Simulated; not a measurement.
Elastic constants of B$_{2}$Ru: input and output

Level of theory: DFT PBEsol, scalar-relativistic, plane waves, PAW.

Launched with:
```bash
dft run input.yaml --threads 2 --pin off --max-ram 7168MiB --backend cpu --events-out ev --progress --plain --runs-dir out
```

Input (bare energies are in eV):
```yaml
crystal:
  lattice:
    - [2.8537035423, 0.0, 0.0]
    - [0.0, 4.6202695922, 0.0]
    - [0.0, 0.0, 4.0237771385]
  atoms:
    - { symbol: B, position: [0.0, 0.8036664224, 0.3629673679] }
    - { symbol: B, position: [0.0, 0.1963335776, 0.3629673679] }
    - { symbol: B, position: [0.5, 0.3036664224, 0.6370326321] }
    - { symbol: B, position: [0.5, 0.6963335776, 0.6370326321] }
    - { symbol: Ru, position: [0.0, 0.0, 0.849429655] }
    - { symbol: Ru, position: [0.5, 0.5, 0.150570345] }
basis:
  ecutwfc: 420
kpoints:
  mp_grid: { grid: [12, 8, 10] }
hamiltonian:
  xc: pbesol
scf:
  occupations: { method: fermi_dirac, width: 0.15 }
output:
  forces: true
  stress: true
  eigenvalues: true
elastic:
  mode: relaxed_ion
  amplitude: 0.005
  stencil: two_point
```

From the output:
```
--- Elastic constants: 6 strain directions × 2 members + reference (group order 8) ---
  dense FFT box of the reference and of every strained cell: 20×32×30
  strains applied: 11, 22, 33, 23, 13, 12; error gains: componentwise 1.00 (the most a stress slope's error grows in a printed constant), spectral 1.00 (1 for all six strains in a standard setting)
  reference relaxed by the batch: 3 steps; max|allowed force component| 2.34e-4 eV/Å at the deck's positions, 9.85e-6 at the last accepted step, 9.85e-6 by the solve of record
  largest displacement 1.5e-5 Å; the constants are those of the deck's cell at these positions:
  atoms:
    - { symbol: B, position: [-1.0435278149751375e-36, 0.8036670085725364, 0.3629638201456017] }
    - { symbol: B, position: [1.0984503315527761e-36, 0.19633299142746355, 0.3629638201456017] }
    - { symbol: B, position: [0.5, 0.3036670085725365, 0.6370361798543984] }
    - { symbol: B, position: [0.5, 0.6963329914274635, 0.6370361798543984] }
    - { symbol: Ru, position: [1.0984503315527752e-38, -8.748991972020075e-23, 0.8494277662776066] }
    - { symbol: Ru, position: [0.5, 0.49999999999999994, 0.15057223372239353] }
  C = ∂σ_k/∂η_j (tension-positive GPa; Voigt order 11 22 33 23 13 12):
       467.958    205.980    137.007     -0.000      0.000     -0.000
       205.915    539.196    158.773     -0.000     -0.000     -0.000
       136.943    158.720    743.422     -0.000     -0.000     -0.000
         0.000      0.000      0.000    229.827     -0.000      0.000
         0.000     -0.000     -0.000     -0.000    107.557      0.000
        -0.000      0.000      0.000     -0.000     -0.000    178.500
  reference stress σ⁰ (GPa):     -0.007     -0.003      0.008      0.000      0.000     -0.000
  C* (energy form; C + prestress term) asymmetry max|C*_kj − C*_jk| = 6.204e-2 GPa — a small one proves nothing (zero by symmetry where the batch's group is 432, −43m or m−3m); a large one is finite-difference/SCF noise where every solve ...
  moduli (Voigt/Reuss/Hill, GPa): K = 305.99/299.69/302.84   G = 186.44/167.73/177.08   E = 444.59   ν = 0.255
  mechanically stable: yes (min eigenvalue of sym C = 107.56 GPa)
  strain η (Voigt 11):  stress-route row diagonal C_11 = 467.96 GPa, energy-path curvature d²(F+E_count+ΔE)/dδ²/Ω₀ = 467.86 GPa
         δ    σ_11 (GPa) F (eV) n_scf n_hpsi n_pw
    -5.000e-3      -2.3928      -12245.6488053      12  114520   1046   relax 4 steps, max|allowed force component| 1.13e-5 eV/Å
     5.000e-3       2.2867      -12245.6488796      12  114116   1060   relax 4 steps, max|allowed force component| 2.73e-5 eV/Å
  strain η (Voigt 22):  stress-route row diagonal C_22 = 539.20 GPa, energy-path curvature d²(F+E_count+ΔE)/dδ²/Ω₀ = 539.19 GPa
         δ    σ_22 (GPa) F (eV) n_scf n_hpsi n_pw
    -5.000e-3      -2.7276      -12245.6485179      12  115702   1052   relax 5 steps, max|allowed force component| 1.92e-6 eV/Å
     5.000e-3       2.6644      -12245.6485667      12  114068   1066   relax 3 steps, max|allowed force component| 4.53e-5 eV/Å
  strain η (Voigt 33):  stress-route row diagonal C_33 = 743.42 GPa, energy-path curvature d²(F+E_count+ΔE)/dδ²/Ω₀ = 743.40 GPa
         δ    σ_33 (GPa) F (eV) n_scf n_hpsi n_pw
    -5.000e-3      -3.7801      -12245.6476783      12  114671   1052   relax 5 steps, max|allowed force component| 5.37e-6 eV/Å
     5.000e-3       3.6541      -12245.6477261      12  114112   1063   relax 4 steps, max|allowed force component| 1.96e-6 eV/Å
  strain η (Voigt 23):  stress-route row diagonal C_44 = 229.83 GPa, energy-path curvature d²(F+E_count+ΔE)/dδ²/Ω₀ = 229.83 GPa
         δ    σ_23 (GPa) F (eV) n_scf n_hpsi n_pw
    -5.000e-3      -1.1491      -12245.6498263      12  160068   1054   relax 6 steps, max|allowed force component| 3.12e-6 eV/Å
     5.000e-3       1.1491      -12245.6498263      12  159958   1054   relax 5 steps, max|allowed force component| 2.66e-6 eV/Å
  strain η (Voigt 13):  stress-route row diagonal C_55 = 107.56 GPa, energy-path curvature d²(F+E_count+ΔE)/dδ²/Ω₀ = 107.59 GPa
         δ    σ_13 (GPa) F (eV) n_scf n_hpsi n_pw
    -5.000e-3      -0.5378      -12245.6503327      12  168629   1061   relax 6 steps, max|allowed force component| 9.02e-6 eV/Å
     5.000e-3       0.5378      -12245.6503327      12  168656   1061   relax 5 steps, max|allowed force component| 3.18e-6 eV/Å
  strain η (Voigt 12):  stress-route row diagonal C_66 = 178.50 GPa, energy-path curvature d²(F+E_count+ΔE)/dδ²/Ω₀ = 178.50 GPa
         δ    σ_12 (GPa) F (eV) n_scf n_hpsi n_pw
    -5.000e-3      -0.8925      -12245.6500391      10  151382   1054   relax 3 steps, max|allowed force component| 3.69e-5 eV/Å
     5.000e-3       0.8925      -12245.6500391      12  163364   1054   relax 3 steps, max|allowed force component| 3.21e-5 eV/Å
```

It took 9.5 min on 2 threads of Arm Neoverse V2, on a shared host, peak memory 0.72 GiB.

In a metal, frequencies and elastic constants depend on the k mesh and the smearing, soft modes and shear constants most.